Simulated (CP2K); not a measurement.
Here is a CP2K 2026.2 calculation.

The input tas2_bands.inp:

```
&GLOBAL
  PROJECT tas2_bands
  RUN_TYPE ENERGY_FORCE
  PRINT_LEVEL LOW
&END GLOBAL
&FORCE_EVAL
  METHOD QS
  STRESS_TENSOR ANALYTICAL
  &DFT
    BASIS_SET_FILE_NAME BASIS_MOLOPT_UZH
    POTENTIAL_FILE_NAME POTENTIAL_UZH
    &MGRID
      CUTOFF 450
      REL_CUTOFF 60
      NGRIDS 5
    &END MGRID
    &QS
      METHOD GPW
      EPS_DEFAULT 1.0E-9
    &END QS
    &KPOINTS
      SCHEME MONKHORST-PACK 9 9 9
      GAMMA_CENTERED T
      SYMMETRY T
      SYMMETRY_BACKEND SPGLIB
    &END KPOINTS
    &SCF
      SCF_GUESS ATOMIC
      EPS_SCF 1.0E-6
      MAX_SCF 100
      ADDED_MOS 15
      CHOLESKY OFF
      EPS_EIGVAL 1.0E-7
      &DIAGONALIZATION ON
        ALGORITHM STANDARD
      &END DIAGONALIZATION
      &MIXING ON
        METHOD BROYDEN_MIXING
        ALPHA 0.4
        BETA 1.5
        NBUFFER 8
      &END MIXING
      &SMEAR ON
        METHOD FERMI_DIRAC
        ELECTRONIC_TEMPERATURE [K] 300.557
      &END SMEAR
    &END SCF
    &XC
      &XC_FUNCTIONAL
        &GGA_X_PBE_SOL
        &END GGA_X_PBE_SOL
        &GGA_C_PBE_SOL
        &END GGA_C_PBE_SOL
      &END XC_FUNCTIONAL
    &END XC
    &PRINT
      &KPOINTS ON
      &END KPOINTS
      &MULLIKEN ON
      &END MULLIKEN
      &MO ON
        ENERGIES T
        OCCUPATION_NUMBERS T
        &EACH
          QS_SCF 0
        &END EACH
        ADD_LAST NUMERIC
      &END MO
      &BAND_STRUCTURE
        FILE_NAME bands.bs
        ADDED_MOS 4
        &KPOINT_SET
          UNITS B_VECTOR
          NPOINTS 6
          SPECIAL_POINT GAMMA 0.00000000 0.00000000 0.00000000
          SPECIAL_POINT L 0.50000000 0.00000000 0.00000000
          SPECIAL_POINT B1 0.50000000 0.18211968 -0.18211968
        &END KPOINT_SET
        &KPOINT_SET
          UNITS B_VECTOR
          NPOINTS 6
          SPECIAL_POINT B 0.81788032 0.50000000 0.18211968
          SPECIAL_POINT Z 0.50000000 0.50000000 0.50000000
          SPECIAL_POINT GAMMA 0.00000000 0.00000000 0.00000000
          SPECIAL_POINT X 0.34105984 0.00000000 -0.34105984
        &END KPOINT_SET
        &KPOINT_SET
          UNITS B_VECTOR
          NPOINTS 6
          SPECIAL_POINT Q 0.65894016 0.34105984 0.00000000
          SPECIAL_POINT F 0.50000000 0.50000000 0.00000000
          SPECIAL_POINT P1 0.65894016 0.65894016 0.18211968
          SPECIAL_POINT Z 0.50000000 0.50000000 0.50000000
        &END KPOINT_SET
        &KPOINT_SET
          UNITS B_VECTOR
          NPOINTS 6
          SPECIAL_POINT L 0.50000000 0.00000000 0.00000000
          SPECIAL_POINT P 0.81788032 0.34105984 0.34105984
        &END KPOINT_SET
      &END BAND_STRUCTURE
    &END PRINT
  &END DFT
  &SUBSYS
    &CELL
      ABC 6.6152904436 6.6152904436 6.6152904436
      ALPHA_BETA_GAMMA 29.2232888124 29.2232888126 29.2232888126
      PERIODIC XYZ
    &END CELL
    &COORD
      SCALED
      Ta  0.1667489900 0.1667489900 0.1667489900
      S   0.4184459300 0.4184459300 0.4184459300
      S   0.5818050800 0.5818050800 0.5818050800
    &END COORD
    &KIND Ta
      BASIS_SET TZVP-MOLOPT-PBE-GTH-q13
      POTENTIAL GTH-PBE-q13
    &END KIND
    &KIND S
      BASIS_SET TZVP-MOLOPT-PBE-GTH-q6
      POTENTIAL GTH-PBE-q6
    &END KIND
    &PRINT
      &ATOMIC_COORDINATES ON
      &END ATOMIC_COORDINATES
      &CELL ON
      &END CELL
    &END PRINT
  &END SUBSYS
  &PRINT
    &FORCES ON
    &END FORCES
    &STRESS_TENSOR ON
    &END STRESS_TENSOR
  &END PRINT
&END FORCE_EVAL
```

Potentials or basis: POTENTIAL_UZH Ta GTH-PBE-q13, S GTH-PBE-q6; TZVP-MOLOPT-PBE-GTH basis.

Launch:

```console
$ OMP_NUM_THREADS=1 cp2k.psmp -i tas2_bands.inp -o tas2_bands.out
```

**Question.** Estimate the Mulliken charges.

**Answer.** Ta -0.02; S +0.01 e.

**Question.** Estimate the largest force.

**Answer.** 0.007 eV/Å.

Levels at the corners of the path, in eV from the Fermi level:
| point | band 8 | band 9 | band 10 | band 11 | band 12 | band 13 | band 14 | band 15 | band 16 | band 17 |
| --- | --- | --- | --- | --- | --- | --- | --- | --- | --- | --- |
| Γ | -2.45 | -2.45 | -1.33 | -1.33 | -0.44 | 0.81 | 3.27 | 3.27 | 3.52 | 3.52 |
| L | -4.34 | -3.89 | -2.94 | -1.23 | -1.19 | -0.27 | 3.71 | 4.02 | 4.57 | 5.20 |
| B1 | -4.73 | -3.87 | -3.46 | -2.74 | -1.64 | 0.70 | 2.40 | 4.28 | 4.92 | 5.87 |
| B | -4.73 | -3.87 | -3.46 | -2.74 | -1.64 | 0.70 | 2.40 | 4.28 | 4.92 | 5.87 |
| Z | -2.47 | -2.47 | -2.28 | -1.29 | -1.29 | 1.64 | 3.33 | 3.33 | 3.42 | 3.42 |
| Γ | -2.45 | -2.45 | -1.33 | -1.33 | -0.44 | 0.81 | 3.27 | 3.27 | 3.52 | 3.52 |
| X | -4.71 | -3.91 | -3.47 | -2.70 | -1.66 | 0.73 | 2.36 | 4.28 | 4.91 | 5.88 |
| Q | -4.71 | -3.91 | -3.47 | -2.70 | -1.66 | 0.73 | 2.36 | 4.28 | 4.91 | 5.88 |
| F | -4.47 | -3.63 | -2.86 | -1.70 | -1.33 | -0.20 | 3.67 | 4.06 | 4.30 | 5.58 |
| P1 | -4.42 | -3.70 | -2.88 | -1.60 | -1.30 | -0.21 | 3.67 | 4.07 | 4.36 | 5.47 |
| Z | -2.47 | -2.47 | -2.28 | -1.29 | -1.29 | 1.64 | 3.33 | 3.33 | 3.42 | 3.42 |
| L | -4.34 | -3.89 | -2.94 | -1.23 | -1.19 | -0.27 | 3.71 | 4.02 | 4.57 | 5.20 |
| P | -4.42 | -3.70 | -2.88 | -1.60 | -1.30 | -0.21 | 3.67 | 4.07 | 4.36 | 5.47 |

Caveat: the potentials were made for another functional, which shifts forces and pressure; spin-orbit coupling is left out, which moves the levels of the heavy elements; the basis of atomic orbitals isn't converged, which shifts pressures, moduli and gaps.

Time and hardware: the PBEsol band structure behind this (3 atoms in its input) took 78 s on one thread of Arm Neoverse V2. The host was shared, so the time is rough.
